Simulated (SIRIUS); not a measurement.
# TiAu (P1) in SIRIUS: reference runs

Aim: a first look at TiAu with PBE, on the cell as given.

Program: SIRIUS 7.10.0. These are calculated values, not measurements. Logs are shortened: lines on timing, memory, paths and dates and some standing lists are left out, and cuts for length are marked. The log counts tension as positive stress, the text compression.

## Step 1: The cell of the first run

The typed cell holds 2 atoms: a = 3.254 Å, b = 3.254 Å, c = 3.254 Å, α = 90.00°, β = 90.00°, γ = 90.00°.

## Step 2: Single point, PBE (all atoms moved at random, sigma 0.1 Å a component)

sirius.json

```json
{
  "control": {
    "processing_unit": "cpu",
    "verbosity": 2,
    "num_bands_to_print": 24,
    "print_forces": true,
    "print_stress": true
  },
  "parameters": {
    "electronic_structure_method": "pseudopotential",
    "xc_functionals": ["XC_GGA_X_PBE", "XC_GGA_C_PBE"],
    "gk_cutoff": 9.2,
    "pw_cutoff": 18.4,
    "ngridk": [8, 8, 8],
    "shiftk": [0, 0, 0],
    "smearing": "fermi_dirac",
    "smearing_width": 0.0018374661,
    "num_bands": 24,
    "num_mag_dims": 0,
    "num_dft_iter": 100,
    "energy_tol": 1e-08,
    "density_tol": 1e-06
  },
  "iterative_solver": {
    "type": "davidson",
    "min_tolerance": 1e-09,
    "tolerance_scale": [0.1, 0.25]
  },
  "mixer": {
    "type": "anderson",
    "beta": 0.7,
    "max_history": 8
  },
  "settings": {
    "tol_ne": 1e-10,
    "pseudo_grid_cutoff": 6.5
  },
  "unit_cell": {
    "lattice_vectors": [
      [1.0, 0.0, 0.0],
      [0.0, 1.0, 0.0],
      [0.0, 0.0, 1.0]
    ],
    "lattice_vectors_scale": 6.1491688095,
    "atom_coordinate_units": "lattice",
    "atom_types": ["Ti", "Au"],
    "atom_files": {
      "Au": "Au.json",
      "Ti": "Ti.json"
    },
    "atoms": {
      "Ti": [
        [0.47095388, 0.51192431, 0.49744808]
      ],
      "Au": [
        [0.02904612, 0.98807569, 0.00255192]
      ]
    }
  }
}
```

Potentials or basis: PseudoDojo 0.4.1 PBE standard (scalar relativistic).

Command:

```console
upf_to_json Au.upf
upf_to_json Ti.upf
OMP_NUM_THREADS=1 sirius.scf --input=sirius.json --output=out.json --task=0
```

What it wrote:

```text
[info] SIRIUS version : 7.10.0
[info] number of MPI ranks           : 1
[info] MPI grid                      : 1 1
[info] maximum number of OMP threads : 1
[fft] FFT context for density and potential
[fft] =====================================
[fft]   comm size                             : 1
[fft]   plane wave cutoff                     : 18.4
[fft]   grid size                             : 40 40 40   total : 64000
[fft]   grid limits                           : -19 20   -19 20   -19 20
[fft]   number of G-vectors within the cutoff : 12203
[fft]   local number of G-vectors             : 12203
[fft]   number of G-shells                    : 676
[fft] FFT context for coarse grid
[fft] =====================================
[fft]   comm size                             : 1
[fft]   plane wave cutoff                     : 18.4
[fft]   grid size                             : 40 40 40   total : 64000
[fft]   grid limits                           : -19 20   -19 20   -19 20
[fft]   number of G-vectors within the cutoff : 12203
[fft]   local number of G-vectors             : 12203
[fft]   number of G-shells                    : 676
[unit cell] lattice vectors
[unit cell]   a1 :       6.1491688095      0.0000000000      0.0000000000
[unit cell]   a2 :       0.0000000000      6.1491688095      0.0000000000
[unit cell]   a3 :       0.0000000000      0.0000000000      6.1491688095
[unit cell] reciprocal lattice vectors
[unit cell]   b1 :       1.0217942460      0.0000000000      0.0000000000
[unit cell]   b2 :       0.0000000000      1.0217942460      0.0000000000
[unit cell]   b3 :       0.0000000000      0.0000000000      1.0217942460
[unit cell] unit cell volume :       232.51407464 [a.u.^3]
[unit cell] 1/sqrt(omega)    :         0.06558060
[unit cell] MT volume        :         0.00000000 ( 0.00%)
[unit cell] IT volume        :       232.51407464 (100.00%)
[unit cell] number of atom types : 2
[unit cell] type id : 0 symbol : Ti mt_radius :  15.850000 num_atoms : 1
[unit cell] type id : 1 symbol : Au mt_radius :  13.550000 num_atoms : 1
[unit cell] total number of atoms : 2
[unit cell] number of symmetry classes : 2
[unit cell] number of PAW atoms : 0
[unit cell] atom id  type id  class id             position                      vector_field
[unit cell] ------------------------------------------------------------------------------------------
[unit cell]      0        0        0      0.47095   0.51192   0.49745      0.00000   0.00000   0.00000
[unit cell]      1        1        1      0.02905   0.98808   0.00255      0.00000   0.00000   0.00000
[unit cell] atom id         position (Cartesian, a.u.)
[unit cell] ---------------------------------------------
[unit cell]      0       2.895975    3.147909    3.058892
[unit cell]      1       0.178609    6.075844    0.015692
[unit cell] class id : 0 atom id : 0
[unit cell] class id : 1 atom id : 1
[unit cell] minimum bond length:     5.021747
[unit cell] total number of pseudo wave-functions: 20
[sym] space group number   : 1
[... 327 lines left out ...]
[find] Total energy                   :    -207.57555746 (Ha),    -415.15111492 (Ry)
[find] Free energy (E-TS)             :    -207.57671536 (Ha),    -415.15343072 (Ry)
[find] band gap (eV)                  :       0.00000000
[find] Efermi                         :       0.63996160
[find] iteration : 11, RMS : 3.052073845417e-08, energy difference : -2.664023668331e-09
[find] Hartree energy of density residual : 1.203097970781e-13
[find] bands are converged : true
[find] iterative solver converged : true
[find] converged after 12 SCF iterations!
[find] Charges and magnetic moments
[find] --------------------------------------------------------------------------------
[find] total charge          : 31.000000
[find] Energy
[find] --------------------------------------------------------------------------------
[find] valence_eval_sum               :     -14.69647059
[find] <rho|V^{XC}>                   :     -28.42297608
[find] <rho|E^{XC}>                   :     -34.76574591
[find] <mag|B^{XC}>                   :       0.00000000
[find] <rho|V^{H}>                    :      81.20506191
[find] one-electron contribution      :     -67.47855642 (Ha),    -134.95711285 (Ry)
[find] hartree contribution           :      40.60253096
[find] xc contribution                :     -34.76574591
[find] ewald contribution             :    -145.93378885
[find] PAW contribution               :       0.00000000
[find] smearing (-TS)                 :      -0.00115790
[find] SCF correction                 :       0.00000276
[find] Total energy                   :    -207.57555746 (Ha),    -415.15111492 (Ry)
[find] Free energy (E-TS)             :    -207.57671536 (Ha),    -415.15343072 (Ry)
[find] band gap (eV)                  :       0.00000000
[find] Efermi                         :       0.63996160
[ground_state] === stress tensor components [kbar] ===
[ground_state] === stress_kin ===
[ground_state] -55620.540720  -28.770870    5.928135
[ground_state]   -28.770870-55456.019132   -1.835223
[ground_state]     5.928135   -1.835223-55425.296855
[ground_state] === stress_har ===
[ground_state] -16396.473291  162.536126  -35.199147
[ground_state]   162.536126-17390.786857   15.343343
[ground_state]   -35.199147   15.343343-17588.879051
[ground_state] === stress_ewald ===
[ground_state] 62794.160439  374.509156  -81.109086
[ground_state]   374.50915661100.298802   35.352804
[ground_state]   -81.109086   35.35280460761.878011
[ground_state] === stress_vloc ===
[ground_state]  7162.413646 -503.583047  109.253280
[ground_state]  -503.583047 9723.295541  -48.095110
[ground_state]   109.253280  -48.09511010235.335598
[ground_state] === stress_xc ===
[ground_state] -7616.382344    0.313858   -0.069796
[ground_state]     0.313858-7616.559860    0.034496
[ground_state]    -0.069796    0.034496-7616.603203
[ground_state] === stress_core ===
[ground_state] 18776.924872    0.505213   -0.105485
[ground_state]     0.50521318774.948237    0.036937
[ground_state]    -0.105485    0.03693718774.549638
[ground_state] === stress_nonloc ===
[ground_state] -9124.395714    3.031859   -0.581583
[ground_state]     3.031859-9162.703252    0.055673
[ground_state]    -0.581583    0.055673-9170.224505
[ground_state] === stress_us_nl ===
[ground_state] -9124.395714    3.031859   -0.581583
[ground_state]     3.031859-9162.703252    0.055673
[ground_state]    -0.581583    0.055673-9170.224505
[ground_state] === stress_total ===
[ground_state]   -24.293113    8.542295   -1.883684
[ground_state]     8.542295  -27.526521    0.892918
[ground_state]    -1.883684    0.892918  -29.240368
[ground_state] ==== total Forces in Ha/bohr =====
[ground_state] atom:    0, force:       0.0102656     -0.0052355      0.0011787
[ground_state] atom:    1, force:      -0.0102648      0.0052355     -0.0011787
[ground_state] ==== ultrasoft contribution from Qij =====
[ground_state] atom:    0, force:       0.0000000      0.0000000      0.0000000
[ground_state] atom:    1, force:       0.0000000      0.0000000      0.0000000
[ground_state] ==== non-local contribution from Beta-projector =====
[ground_state] atom:    0, force:      -0.0113019      0.0048483     -0.0010606
[ground_state] atom:    1, force:      -0.0270269      0.0106557     -0.0022513
[ground_state] ==== contribution from local potential =====
[ground_state] atom:    0, force:      -1.4248041      0.6086278     -0.1312665
[ground_state] atom:    1, force:       1.4630861     -0.6241138      0.1345751
[ground_state] ==== contribution from core density =====
[ground_state] atom:    0, force:       0.0007119     -0.0003003      0.0000652
[ground_state] atom:    1, force:      -0.0006646      0.0002821     -0.0000618
[ground_state] ==== Ewald forces from ions =====
[ground_state] atom:    0, force:       1.4456589     -0.6184109      0.1334406
[ground_state] atom:    1, force:      -1.4456589      0.6184109     -0.1334406
[~DFT_ground_state] local op. applied: 172937
[~DFT_ground_state] evp. work count: 29112.9
[~DFT_ground_state] number of iterative solver steps: 9495
```

Run time: 7.5 min. Hardware: 1 thread of Arm Neoverse V1, shared host; peak memory 1.8 GiB.

Results:

```
Free energy            : -5648.4502 eV
Pressure               : 2.7 GPa
Largest force          : 0.596 eV/Å
Band gap on the k mesh : none (metal or under the smearing width)
```

Forces in eV/Å, atoms in the order of the input:
```
Ti   0.528 -0.269  0.061
Au  -0.528  0.269 -0.061
```
